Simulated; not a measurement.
**TiH: convergence with xc grid**

Input of the first run (xc grid 1); the others differ in this setting and in those tied to it:

Contents of input.yaml:

```yaml
crystal:
  lattice:
    - [0.0, 2.08969722, 2.08969722]
    - [2.08969722, 0.0, 2.08969722]
    - [2.08969722, 2.08969722, 0.0]
  atoms:
    - { symbol: Ti, position: [0.0, 0.0, 0.0] }
    - { symbol: H, position: [0.5, 0.5, 0.5] }
kpoints:
  mp_grid: { grid: [11, 11, 11] }
scf:
  occupations: { method: fermi_dirac, width: 0.05 }
hamiltonian:
  xc: pbe
  pseudopotentials: { kind: all_electron, lapw: { basis_error: 0.001 } }
output:
  forces: true
  stress: true
  eigenvalues: true
basis:
  xc_grid: 1
```

Potentials or basis: all-electron LAPW, scalar-relativistic.

The run is started by

```console
$ dft run input.yaml --threads 1 --pin off --max-ram 3072MiB --backend cpu --events-out ev --progress --plain --runs-dir out
```

The cell comes from a database or a generator and needn't be the stable form of this composition.

Hardware: 1 thread of Intel(R) Xeon(R) Platinum 8375C CPU @ 2.90GHz (Ice Lake) (shared host).

```tsv
xc grid	energy less the tightest run, at zero smearing (meV/atom)	SCF cycles	CPU time (s)	peak memory (GiB)
1	0.00	6	3.5	0.29
2	0.00	6	5.6	0.29
3	0.00	6	3.9	0.29
4	0.00	6	3.6	0.27
```

Against the tightest run, the energy stays within 1 meV/atom from 1 on. The tightest run that finished is the yardstick and may itself not be fully converged.
